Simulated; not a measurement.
# Bi2Pt: properties at the relaxed cell, part 2 of 3

Aim: for Bi2Pt, relax it again with other functionals.

DFT PBE, scalar-relativistic, plane waves, PAW. Earlier steps stand in the parts before. Steps at another level of theory say so in their titles or inputs.

### Step 3. Relaxing with PBE+D3(BJ)

Contents of input.yaml:

```yaml
crystal:
  lattice:
    - [6.681775979, 0.0, 0.0]
    - [-3.3408879895, 5.7865877402, 0.0]
    - [0.0, 0.0, 6.3077022845]
  atoms:
    - { symbol: Bi, position: [0.0, 0.0, 0.3419846858] }
    - { symbol: Bi, position: [0.6666666667, 0.3333333333, 0.2117070879] }
    - { symbol: Bi, position: [0.3333333333, 0.6666666667, 0.2117070879] }
    - { symbol: Bi, position: [0.6083080808, 0.0, 0.7310076943] }
    - { symbol: Bi, position: [0.0, 0.6083080808, 0.7310076943] }
    - { symbol: Bi, position: [0.3916919192, 0.3916919192, 0.7310076943] }
    - { symbol: Pt, position: [0.2606911663, 0.0, 0.9999590185] }
    - { symbol: Pt, position: [0.0, 0.2606911663, 0.9999590185] }
    - { symbol: Pt, position: [0.7393088337, 0.7393088337, 0.9999590185] }
basis:
  ecutwfc: 420
kpoints:
  mp_grid: { grid: [6, 6, 6] }
hamiltonian:
  xc: pbe
  dispersion: d3bj
scf:
  occupations: { method: gaussian, width: 0.1 }
output:
  forces: true
  stress: true
  eigenvalues: true
relax:
  adjacent_minimum: "off"
  f_tol: 0.005
  max_steps: 50
  cell: { stress_tol: 0.05 }
```

Run with:

```console
$ dft run input.yaml --threads 4 --pin off --max-ram 10240MiB --backend cpu --events-out ev --progress --plain --runs-dir out
```

Log:

```text
Warning: RAYON_NUM_THREADS=4 ignored (pool sized by the plan → 4); use --threads N
[... 4 set-up lines as earlier in the session ...]
Functional definition: PBE
  parameter kappa = 0.804
  parameter beta = 0.06672455060314922
  exchange = pbe_x(kappa = kappa, mu = beta*pi^2/3)
  correlation = pbe_c(beta = beta)
Crystal: 9 atoms, lattice volume = 243.885 Å³
Basis set: ecut = 420 eV, 4797 PW (Γ), exchange–correlation on 90×90×90 points (8 copies of the dense FFT grid, shifted against one another)
Bands: 87, of which v1, the nominal top of the filled ones, is band 72 counted from 1 (71 counted from 0)
[... 2 set-up lines as earlier in the session ...]
k-points: 34 of 216 (time reversal used)
[... 7 set-up lines as earlier in the session ...]
Functional: x = pbe(κ = 0.804, μ = 0.2195149727645171), c = pbe(β = 0.06672455060314922)
SCF iter   1: F=—  HF=-111955.125016 eV  |F-HF|=—  |Δ(HF+E_count)|=         —  Δρ=2.56e-3  dr2=1.22e-2  ethr=1.77e-3  ⟨swp⟩=6.5  Hψ=11101  notcnv=0  defer=52
preconditioner: auto → Kerker (q_TF=auto, 2.499 Å⁻¹)  [metal: Δε(μ)=0.065 eV  Ē_g=17.016 eV  σ=0.100 eV  W_gap=0.35  n_scr=70 (ndim 8)  ℏωp=26.0 eV  f_vac=0.003  D(μ)=3.67/eV (n_scr^D=20)]
SCF iter   2: F=—  HF=-111955.128725 eV  |F-HF|=—  |Δ(HF+E_count)|=   3.71e-3  Δρ=1.50e-3  dr2=4.68e-3  ethr=8.46e-6  ⟨swp⟩=3.0  Hψ=6236  notcnv=0  defer=59
SCF iter   3: F=—  HF=-111955.128927 eV  |F-HF|=—  |Δ(HF+E_count)|=   2.02e-4  Δρ=2.63e-4  dr2=2.18e-4  ethr=3.25e-6  ⟨swp⟩=2.0  Hψ=3881  notcnv=0  defer=59
SCF iter   4: F=—  HF=-111955.128898 eV  |F-HF|=—  |Δ(HF+E_count)|=   2.88e-5  Δρ=8.51e-5  dr2=3.03e-5  ethr=1.51e-7  ⟨swp⟩=2.0  Hψ=4738  notcnv=0  defer=59
SCF iter   5: F=—  HF=-111955.128693 eV  |F-HF|=—  |Δ(HF+E_count)|=   2.06e-4  Δρ=3.51e-5  dr2=5.28e-6  ethr=2.10e-8  ⟨swp⟩=2.0  Hψ=3628  notcnv=0  defer=59
SCF iter   6: F=—  HF=-111955.128694 eV  |F-HF|=—  |Δ(HF+E_count)|=   8.13e-7  Δρ=1.07e-5  dr2=4.66e-7  ethr=3.67e-9  ⟨swp⟩=2.0  Hψ=3720  notcnv=0  defer=59
SCF iter   7: F=-111955.128694 eV  HF=-111955.128694 eV  |F-HF|=9.60e-10  |Δ(HF+E_count)|=   1.40e-7  Δρ=3.66e-6  dr2=6.44e-8  ethr=6.94e-11  ⟨swp⟩=11.2  Hψ=13701  notcnv=0
SCF 1 converged in 7 iterations: F = -111955.128694 eV  dr2 = 6.44e-8
relax step   1: F+E_penalty+E_count = -111955.12869372 eV  Δ(F+E_penalty+E_count) = +0.000e0 eV  max|allowed force component| = 1.264e-2 eV/Å  Δτ_max = 0.0000 Å  P = -3.148 GPa  Ω = 243.885 Å³  (7 SCF iters, dr2 threshold 1.00e-7 eV, accepted)
Crystal: 9 atoms, lattice volume = 215.790 Å³
Basis set: ecut = 420 eV, 4233 PW (Γ), exchange–correlation on 90×90×90 points (8 copies of the dense FFT grid, shifted against one another)
Initial density: handed on by an earlier stage of this run
Initial wavefunctions: those handed on with the density
iter 1 solved again at ethr=3.16e-4 eV; its pass at ethr=3.10e-3 eV (dr2=4.55e-1 eV) is discarded
SCF iter   1: F=—  HF=-111955.173122 eV  |F-HF|=—  |Δ(HF+E_count)|=         —  Δρ=9.40e-3  dr2=4.60e-1  ethr=3.16e-4  ⟨swp⟩=2.3  Hψ=15244  notcnv=0
preconditioner: auto → Kerker (q_TF=auto, 2.550 Å⁻¹)  [metal: Δε(μ)=0.050 eV  Ē_g=17.435 eV  σ=0.100 eV  W_gap=0.27  n_scr=70 (ndim 8)  ℏωp=27.7 eV  f_vac=0.000  D(μ)=3.75/eV (n_scr^D=20)]
SCF iter   2: F=—  HF=-111955.132073 eV  |F-HF|=—  |Δ(HF+E_count)|=   4.10e-2  Δρ=5.25e-3  dr2=1.67e-1  ethr=3.16e-4  ⟨swp⟩=1.0  Hψ=2958  notcnv=0
SCF iter   3: F=—  HF=-111955.109306 eV  |F-HF|=—  |Δ(HF+E_count)|=   2.28e-2  Δρ=8.80e-4  dr2=7.28e-3  ethr=1.16e-4  ⟨swp⟩=1.9  Hψ=3094  notcnv=0
SCF iter   4: F=—  HF=-111955.108115 eV  |F-HF|=—  |Δ(HF+E_count)|=   1.19e-3  Δρ=2.56e-4  dr2=3.41e-4  ethr=5.05e-6  ⟨swp⟩=2.0  Hψ=3486  notcnv=0
SCF iter   5: F=—  HF=-111955.107840 eV  |F-HF|=—  |Δ(HF+E_count)|=   2.74e-4  Δρ=6.02e-5  dr2=1.78e-5  ethr=2.37e-7  ⟨swp⟩=2.0  Hψ=3773  notcnv=0
SCF iter   6: F=—  HF=-111955.107840 eV  |F-HF|=—  |Δ(HF+E_count)|=   5.28e-7  Δρ=2.23e-5  dr2=2.05e-6  ethr=1.24e-8  ⟨swp⟩=2.3  Hψ=3937  notcnv=0
SCF iter   7: F=-111955.107840 eV  HF=-111955.107840 eV  |F-HF|=3.78e-8  |Δ(HF+E_count)|=   5.70e-8  Δρ=6.62e-6  dr2=1.41e-7  ethr=6.25e-10  ⟨swp⟩=7.6  Hψ=12696  notcnv=0
SCF 2 converged in 7 iterations: F = -111955.107840 eV  dr2 = 1.41e-7
relax step   2: F+E_penalty+E_count = -111955.10783957 eV  Δ(F+E_penalty+E_count) = +2.085e-2 eV  max|allowed force component| = 2.670e-1 eV/Å  Δτ_max = 0.1226 Å  P = +4.834 GPa  Ω = 215.790 Å³  energy of the carried Pulay correction = +8.286e-3 eV  (7 SCF iters, dr2 threshold 9.00e-7 eV, rejected (line search))
Crystal: 9 atoms, lattice volume = 231.974 Å³
Basis set: ecut = 420 eV, 4485 PW (Γ), exchange–correlation on 90×90×90 points (8 copies of the dense FFT grid, shifted against one another)
iter 1 solved again at ethr=1.27e-4 eV; its pass at ethr=3.10e-3 eV (dr2=1.82e-1 eV) is discarded
SCF iter   1: F=—  HF=-111955.314506 eV  |F-HF|=—  |Δ(HF+E_count)|=         —  Δρ=5.50e-3  dr2=1.81e-1  ethr=1.27e-4  ⟨swp⟩=2.0  Hψ=14804  notcnv=0
preconditioner: auto → Kerker (q_TF=auto, 2.520 Å⁻¹)  [metal: Δε(μ)=0.018 eV  Ē_g=17.196 eV  σ=0.100 eV  W_gap=0.10  n_scr=70 (ndim 8)  ℏωp=26.7 eV  f_vac=0.001  D(μ)=3.54/eV (n_scr^D=20)]
SCF iter   2: F=—  HF=-111955.298327 eV  |F-HF|=—  |Δ(HF+E_count)|=   1.62e-2  Δρ=3.10e-3  dr2=6.71e-2  ethr=1.26e-4  ⟨swp⟩=1.0  Hψ=2958  notcnv=0
SCF iter   3: F=—  HF=-111955.289293 eV  |F-HF|=—  |Δ(HF+E_count)|=   9.03e-3  Δρ=5.43e-4  dr2=2.65e-3  ethr=4.66e-5  ⟨swp⟩=1.9  Hψ=3149  notcnv=0
SCF iter   4: F=—  HF=-111955.288938 eV  |F-HF|=—  |Δ(HF+E_count)|=   3.55e-4  Δρ=1.60e-4  dr2=1.70e-4  ethr=1.84e-6  ⟨swp⟩=2.0  Hψ=3636  notcnv=0
SCF iter   5: F=—  HF=-111955.288899 eV  |F-HF|=—  |Δ(HF+E_count)|=   3.87e-5  Δρ=4.28e-5  dr2=1.05e-5  ethr=1.18e-7  ⟨swp⟩=2.0  Hψ=3738  notcnv=0
SCF iter   6: F=—  HF=-111955.288719 eV  |F-HF|=—  |Δ(HF+E_count)|=   1.80e-4  Δρ=1.60e-5  dr2=1.12e-6  ethr=7.27e-9  ⟨swp⟩=2.5  Hψ=4495  notcnv=0
SCF iter   7: F=—  HF=-111955.288719 eV  |F-HF|=—  |Δ(HF+E_count)|=   9.07e-8  Δρ=4.78e-6  dr2=9.89e-8  ethr=7.79e-10  ⟨swp⟩=2.0  Hψ=3978  notcnv=0
SCF iter   8: F=—  HF=-111955.288719 eV  |F-HF|=—  |Δ(HF+E_count)|=   1.56e-8  Δρ=1.61e-6  dr2=1.14e-8  ethr=6.87e-11  ⟨swp⟩=2.0  Hψ=3885  notcnv=0
SCF iter   9: F=—  HF=-111955.288719 eV  |F-HF|=—  |Δ(HF+E_count)|=   3.09e-9  Δρ=6.31e-7  dr2=1.49e-9  ethr=7.90e-12  ⟨swp⟩=2.2  Hψ=4419  notcnv=0
SCF iter  10: F=—  HF=-111955.288719 eV  |F-HF|=—  |Δ(HF+E_count)|=  3.49e-10  Δρ=2.05e-7  dr2=9.94e-11  ethr=1.03e-12  ⟨swp⟩=2.4  Hψ=4699  notcnv=0
SCF iter  11: F=-111955.288719 eV  HF=-111955.288719 eV  |F-HF|=1.46e-11  |Δ(HF+E_count)|=  1.46e-11  Δρ=5.47e-8  dr2=8.47e-12  ethr=1.00e-12  ⟨swp⟩=4.2  Hψ=9188  notcnv=0
SCF 3 converged in 11 iterations: F = -111955.288719 eV  dr2 = 8.47e-12
relax step   3: F+E_penalty+E_count = -111955.28871910 eV  Δ(F+E_penalty+E_count) = -1.600e-1 eV  max|allowed force component| = 8.484e-2 eV/Å  Δτ_max = 0.0545 Å  P = -0.616 GPa  Ω = 231.974 Å³  energy of the carried Pulay correction = +3.393e-3 eV  (11 SCF iters, accepted)
[... 11 lines left out ...]
relax step   4: F+E_penalty+E_count = -111955.30100571 eV  Δ(F+E_penalty+E_count) = -1.229e-2 eV  max|allowed force component| = 5.610e-2 eV/Å  Δτ_max = 0.0603 Å  P = -0.096 GPa  Ω = 228.457 Å³  energy of the carried Pulay correction = +4.428e-3 eV  (6 SCF iters, dr2 threshold 9.00e-7 eV, accepted)
[... 11 lines left out ...]
relax step   5: F+E_penalty+E_count = -111955.30490677 eV  Δ(F+E_penalty+E_count) = -3.901e-3 eV  max|allowed force component| = 1.695e-2 eV/Å  Δτ_max = 0.0164 Å  P = -0.030 GPa  Ω = 228.398 Å³  energy of the carried Pulay correction = +4.445e-3 eV  (6 SCF iters, dr2 threshold 1.97e-7 eV, accepted)
[... 11 lines left out ...]
relax step   6: F+E_penalty+E_count = -111955.30502842 eV  Δ(F+E_penalty+E_count) = -1.217e-4 eV  max|allowed force component| = 4.643e-3 eV/Å  Δτ_max = 0.0025 Å  P = +0.001 GPa  Ω = 228.441 Å³  energy of the carried Pulay correction = +4.433e-3 eV  (6 SCF iters, dr2 threshold 1.80e-8 eV, accepted)
[... 10 lines left out ...]
relax step   7: F+E_penalty+E_count = -111955.30046258 eV  Δ(F+E_penalty+E_count) = +4.566e-3 eV  max|allowed force component| = 5.697e-3 eV/Å  Δτ_max = 0.0000 Å  P = +0.005 GPa  Ω = 228.441 Å³  stress off target by 7.20e-3 GPa  SCF on the basis re-selected at this cell (its energy is not comparable with the rows above)  (6 SCF iters)
[... 11 lines left out ...]
relax step   8: F+E_penalty+E_count = -111955.30046764 eV  Δ(F+E_penalty+E_count) = -5.059e-6 eV  max|allowed force component| = 9.159e-4 eV/Å  Δτ_max = 0.0007 Å  P = +0.003 GPa  Ω = 228.441 Å³  (6 SCF iters, dr2 threshold 2.03e-9 eV, accepted)
iter 1 solved again at ethr=5.82e-8 eV; its pass at ethr=3.10e-3 eV (dr2=8.38e-5 eV) is discarded
SCF iter   1: F=—  HF=-111955.300681 eV  |F-HF|=—  |Δ(HF+E_count)|=         —  Δρ=3.09e-7  dr2=1.20e-10  ethr=5.82e-8  ⟨swp⟩=4.0  Hψ=20635  notcnv=0
eigensolver tolerance schedule: the retry pair's looser diagonalisation over-reported the residual by 699039.09 of it (diagonalisation noise at an unbounded share of the residual, at the tolerance the schedule requests for it); recorded, not acted on — ethr = c·dr2/N_el stays at c = 1.0e-1
SCF iter   2: F=—  HF=-111955.300468 eV  |F-HF|=—  |Δ(HF+E_count)|=   2.14e-4  Δρ=1.31e-7  dr2=1.57e-11  ethr=1.00e-12  ⟨swp⟩=7.2  Hψ=19405  notcnv=0
iter 3 did not close the SCF: its close was put off for the readings that it lacked (scf_convergence_deferred on its scf_iter line)
SCF iter   3: F=-111955.300468 eV  HF=-111955.300468 eV  |F-HF|=1.46e-11  |Δ(HF+E_count)|=  1.46e-11  Δρ=8.82e-8  dr2=8.54e-12  ethr=1.00e-12  ⟨swp⟩=1.0  Hψ=2958  notcnv=0
iter 4 did not close the SCF: its close was put off for the readings that it lacked (scf_convergence_deferred on its scf_iter line)
SCF iter   4: F=-111955.300468 eV  HF=-111955.300468 eV  |F-HF|=1.46e-11  |Δ(HF+E_count)|=    0.00e0  Δρ=1.13e-8  dr2=7.19e-13  ethr=1.00e-12  ⟨swp⟩=1.0  Hψ=2958  notcnv=0
iter 5 did not close the SCF: its close was put off for the readings that it lacked (scf_convergence_deferred on its scf_iter line)
SCF iter   5: F=-111955.300468 eV  HF=-111955.300468 eV  |F-HF|=0.00e0  |Δ(HF+E_count)|=    0.00e0  Δρ=7.27e-9  dr2=5.44e-14  ethr=1.00e-12  ⟨swp⟩=1.0  Hψ=2958  notcnv=0
iter 6 did not close the SCF: its close was put off for the readings that it lacked (scf_convergence_deferred on its scf_iter line)
SCF iter   6: F=-111955.300468 eV  HF=-111955.300468 eV  |F-HF|=1.46e-11  |Δ(HF+E_count)|=  1.46e-11  Δρ=4.62e-9  dr2=2.50e-14  ethr=1.00e-12  ⟨swp⟩=1.0  Hψ=2958  notcnv=0
SCF iter   7: F=-111955.300468 eV  HF=-111955.300468 eV  |F-HF|=0.00e0  |Δ(HF+E_count)|=  1.46e-11  Δρ=2.92e-9  dr2=1.02e-14  ethr=1.00e-12  ⟨swp⟩=1.0  Hψ=6052  notcnv=0
SCF 9 converged in 7 iterations: F = -111955.300468 eV  dr2 = 1.02e-14
relax step   9: F+E_penalty+E_count = -111955.30046764 eV  Δ(F+E_penalty+E_count) = +1.455e-11 eV  max|allowed force component| = 9.164e-4 eV/Å  Δτ_max = 0.0000 Å  P = +0.003 GPa  Ω = 228.441 Å³  stress off target by 6.76e-3 GPa  SCF on the basis re-selected at this cell (its energy is not comparable with the rows above)  (7 SCF iters)
basis re-selected at this cell: Δ(F+E_penalty+E_count) = +1.455e-11 eV, ΔP = +0.000 GPa vs the last step (what re-selecting the basis moved, of the pressure what is left beyond the Pulay correction that the steps carried, after the strain that the cell walked since its last selection, with what the two solves' SCF thresholds leave and, on support functions, any second-order correction that the steps lacked; it is no measure of the basis error at this ecutwfc). This SCF's stress stands 6.76e-3 GPa from its target on what of the cell is left free (relax.cell.stress_tol is 5.00e-2 GPa) and its largest allowed force component is 9.16e-4 eV/Å (relax.f_tol is 5.00e-3 eV/Å): within both
SCF converged after 7 iterations
Free energy (F): -111955.300468 eV
Harris-Foulkes:  -111955.300468 eV  (|F-HF|=0.00e0)
Internal energy: -111955.282249 eV  (E = F + TS)
E sigma→0 (E₀):  -111955.291358 eV
Entropy (-TS):   -0.018219 eV (-2.024 meV/atom)
Fermi energy:    14.244425 eV
--- Per-component energies (eV) ---
  E_band       = -1152.580326
  E_kinetic    = 3736.356847
  E_local      = -15815.370256  (includes V_loc(G=0)·N_el)
  E_nonlocal   = 3962.560000
  E_hartree    = 5665.707642
  E_xc         = -1696.168393
  E_vxc        = -1778.530681  (∫ρ·V_xc dr)
  E_paw        = -92345.699673  (= ΣΔE_a)
  E_vpaw       = -2589.009506  (= ΣTr[D̂ρ^β])
  E_aug_tail   = -0.002022  (compensation charges beyond the density's cutoff)
  E_ewald      = -15457.564131
  E_disp       = -5.102263  (pairwise vdW)
  E_smearing   = -0.018219  (= −TS)
  E_closure    = -0.000000  (closes the sum)
  Σ components = -111955.300468   (vs F -111955.300468, Δ=0.00e0)
--- Forces (eV/Å), atoms counted from 1 ---
  atom   1  Bi    -0.00000000     0.00000000    -0.00041461
  atom   2  Bi     0.00000000     0.00000000    -0.00082431
  atom   3  Bi     0.00000000    -0.00000000    -0.00082431
  atom   4  Bi     0.00067052    -0.00000000     0.00011764
  atom   5  Bi    -0.00033526     0.00058069     0.00011764
  atom   6  Bi    -0.00033526    -0.00058069     0.00011764
  atom   7  Pt    -0.00091638     0.00000000     0.00057010
  atom   8  Pt     0.00045819    -0.00079360     0.00057010
  atom   9  Pt     0.00045819     0.00079360     0.00057010
  max |Σ_I F_I| component: 1.24e-8 eV/Å
--- Stress (GPa, compression-positive) ---
        0.006761      -0.000000      -0.000000
       -0.000000       0.006761      -0.000000
       -0.000000      -0.000000      -0.004043
  P = ⅓ Tr σ = 0.0032 GPa (0.032 kbar)
--- Band table (eV; the first three rows and the last of 34) ---
  k-point 0: bands = ["-84.2045", "-84.2015", "-84.2015", "-38.5423", "-38.4998", "-38.4998", "-38.4559", "-38.4559", "-38.4312", "-38.4176", "-38.3866", "-38.3866", "-8.7815", "-8.7815", "-8.7690", "-8.7500", "-8.7500", "-8.7477", "-8.7369", "-8.7369", "-8.7028", "-8.6913", "-8.6913", "-8.6883", "-8.6852", "-8.6795", "-8.6795", "-8.6718", "-8.6718", "-8.6644", "-8.6644", "-8.6589", "-8.6450", "-8.6450", "-8.6434", "-8.6302", "-8.6302", "-8.6247", "-8.6247", "-8.6133", "-8.6131", "-8.6131", "0.8463", "3.4031", "3.6083", "3.6406", "3.7238", "3.7238", "7.9744", "8.7662", "8.7662", "9.4457", "9.5361", "9.6284", "9.6284", "10.2234", "10.3668", "10.3668", "10.6952", "10.6952", "11.0152", "11.0152", "11.3812", "11.4217", "11.7789", "11.7789", "12.8482", "13.0286", "13.3644", "13.3644", "13.7811", "13.7811", "14.4472", "14.4472", "14.9040", "14.9451", "15.9311", "15.9311", "17.5177", "17.5177", "17.8297", "18.3106", "18.3106", "18.6970", "19.6742", "22.2582", "22.2582"]
  k-point 1: bands = ["-84.2045", "-84.2015", "-84.2015", "-38.5423", "-38.4998", "-38.4998", "-38.4559", "-38.4559", "-38.4312", "-38.4176", "-38.3866", "-38.3866", "-8.7790", "-8.7790", "-8.7688", "-8.7574", "-8.7462", "-8.7462", "-8.7343", "-8.7343", "-8.7027", "-8.7008", "-8.7008", "-8.6850", "-8.6831", "-8.6791", "-8.6791", "-8.6686", "-8.6686", "-8.6612", "-8.6612", "-8.6569", "-8.6470", "-8.6470", "-8.6387", "-8.6343", "-8.6343", "-8.6250", "-8.6250", "-8.6155", "-8.6133", "-8.6133", "0.9538", "3.1243", "3.5849", "3.6596", "3.7304", "3.7304", "8.3726", "8.8762", "8.8762", "9.3337", "9.5331", "9.5990", "9.5990", "10.2537", "10.3575", "10.3575", "10.7419", "10.7419", "10.9541", "10.9541", "11.3881", "11.4908", "11.7396", "11.7396", "12.4944", "12.8776", "12.8776", "13.0378", "13.2475", "13.2475", "15.2299", "15.2680", "15.2680", "15.5489", "16.5322", "16.5322", "16.6220", "17.6017", "17.6017", "18.4429", "18.4429", "19.1107", "19.9927", "22.1925", "22.1925"]
  k-point 2: bands = ["-84.2045", "-84.2015", "-84.2015", "-38.5423", "-38.4998", "-38.4998", "-38.4559", "-38.4559", "-38.4312", "-38.4176", "-38.3866", "-38.3866", "-8.7751", "-8.7751", "-8.7723", "-8.7685", "-8.7375", "-8.7375", "-8.7264", "-8.7264", "-8.7108", "-8.7108", "-8.7032", "-8.6829", "-8.6783", "-8.6783", "-8.6777", "-8.6708", "-8.6708", "-8.6599", "-8.6599", "-8.6532", "-8.6515", "-8.6515", "-8.6429", "-8.6429", "-8.6289", "-8.6246", "-8.6246", "-8.6203", "-8.6116", "-8.6116", "1.2648", "2.5007", "3.5760", "3.6988", "3.7439", "3.7439", "9.0013", "9.1038", "9.1534", "9.1534", "9.5484", "9.5484", "9.7830", "10.3542", "10.3542", "10.3580", "10.6972", "10.6972", "10.8951", "10.8951", "11.1856", "11.5904", "11.5904", "11.6361", "12.2356", "12.2356", "12.3001", "12.8469", "12.8469", "13.0518", "14.7689", "16.0376", "16.3279", "16.3279", "16.8677", "17.1721", "17.1721", "18.1063", "18.1063", "19.0880", "19.0880", "19.1823", "20.2749", "21.3837", "21.3933"]
  k-point 33: bands = ["-84.2045", "-84.2015", "-84.2015", "-38.5421", "-38.4997", "-38.4997", "-38.4562", "-38.4562", "-38.4308", "-38.4175", "-38.3868", "-38.3868", "-8.7954", "-8.7954", "-8.7521", "-8.7521", "-8.7445", "-8.7315", "-8.7281", "-8.7281", "-8.7191", "-8.7074", "-8.6937", "-8.6937", "-8.6897", "-8.6780", "-8.6780", "-8.6698", "-8.6650", "-8.6650", "-8.6533", "-8.6533", "-8.6438", "-8.6385", "-8.6385", "-8.6363", "-8.6314", "-8.6314", "-8.6196", "-8.6178", "-8.6178", "-8.6165", "2.1827", "2.1827", "2.5155", "3.6416", "3.6416", "3.7350", "9.0763", "9.2671", "9.2671", "9.5815", "9.8882", "9.8882", "9.9704", "10.1037", "10.1037", "10.8829", "10.9868", "10.9868", "11.1551", "11.2276", "11.2276", "11.4596", "11.5748", "11.8800", "11.8800", "12.1181", "12.1181", "12.7612", "12.9985", "12.9985", "14.7843", "14.7843", "14.9618", "16.9252", "17.2226", "17.2226", "17.6980", "17.6980", "17.7767", "18.7694", "18.7694", "19.1342", "19.3537", "19.3537", "20.0128"]
--- Relaxed structure (7 steps of the walk, 6 accepted, 2 SCFs on fresh bases) ---
  F+E_penalty+E_count = -111955.30046764 eV   max|allowed force component| = 9.164e-4 eV/Å   (the final SCF, on the basis selected at the relaxed cell)
  cell:  # Å, volume = 228.4408 Å³
    - [6.6071849339945015, -2.746265912297598e-34, 7.14182047559134e-33]
    - [-3.3035924669972507, 5.721990000341048, 1.1397302069344054e-17]
    - [6.744193417385547e-33, 1.2423692775007896e-17, 6.042409382707076]
  atoms:
    - { symbol: Bi, position: [-3.2471046108369405e-19, -5.957841267125282e-19, 0.3575277964188689] }
    - { symbol: Bi, position: [0.6666666666666667, 0.33333333333333326, 0.22103681038342454] }
    - { symbol: Bi, position: [0.3333333333333333, 0.6666666666666667, 0.22103681038342454] }
    - { symbol: Bi, position: [0.6058807620063701, 4.815535859038751e-19, 0.7198444729425589] }
    - { symbol: Bi, position: [-1.1180377242113957e-16, 0.6058807620063699, 0.7198444729425589] }
    - { symbol: Bi, position: [0.39411923799363013, 0.3941192379936301, 0.7198444729425589] }
    - { symbol: Pt, position: [0.25931553467940394, 4.081349965881666e-20, 0.9997213879955351] }
    - { symbol: Pt, position: [-2.8840882596619855e-17, 0.2593155346794039, 0.9997213879955351] }
    - { symbol: Pt, position: [0.7406844653205962, 0.7406844653205962, 0.9997213879955351] }
```

Run time: 97 s. Hardware: 4 threads of Intel Xeon Platinum 8488C (Sapphire Rapids), shared host; peak memory 1.2 GiB.

Step by step:

```
step  E - E(step 1) (eV/cell)  largest force component (eV/Å)  pressure (GPa)  volume (Å³)
   1                   0.0000                          0.0126           -3.15       243.89
   2                   0.0209                          0.2670            4.83       215.79
   3                  -0.1600                          0.0848           -0.62       231.97
   4                  -0.1723                          0.0561           -0.10       228.46
   5                  -0.1762                          0.0169           -0.03       228.40
   6                  -0.1763                          0.0046            0.00       228.44
   7                  -0.1718                          0.0057            0.01       228.44
   8                  -0.1718                          0.0009            0.00       228.44
   9                  -0.1718                          0.0009            0.00       228.44
```

Step 1 is the start. Steps 7, 9 each repeat the geometry before them on a plane-wave basis chosen anew, so the energy can jump there without any move. Step 2 was tried and not accepted.

|  | before | after | change |
| --- | --- | --- | --- |
| a (Å) | 6.682 | 6.607 | -1.1 % |
| b (Å) | 6.682 | 6.607 | -1.1 % |
| c (Å) | 6.308 | 6.042 | -4.2 % |
| volume (Å³/atom) | 27.10 | 25.38 | -6.3 % |
| shortest distance (Å) | 2.773 | 2.759 | -0.5 % |
| space group (0.01 Å) | P31m | P31m | same |

The run keeps the 6 symmetry operations of the start, so it could not have lowered the symmetry.

(Part 2 of 3 ends here.)
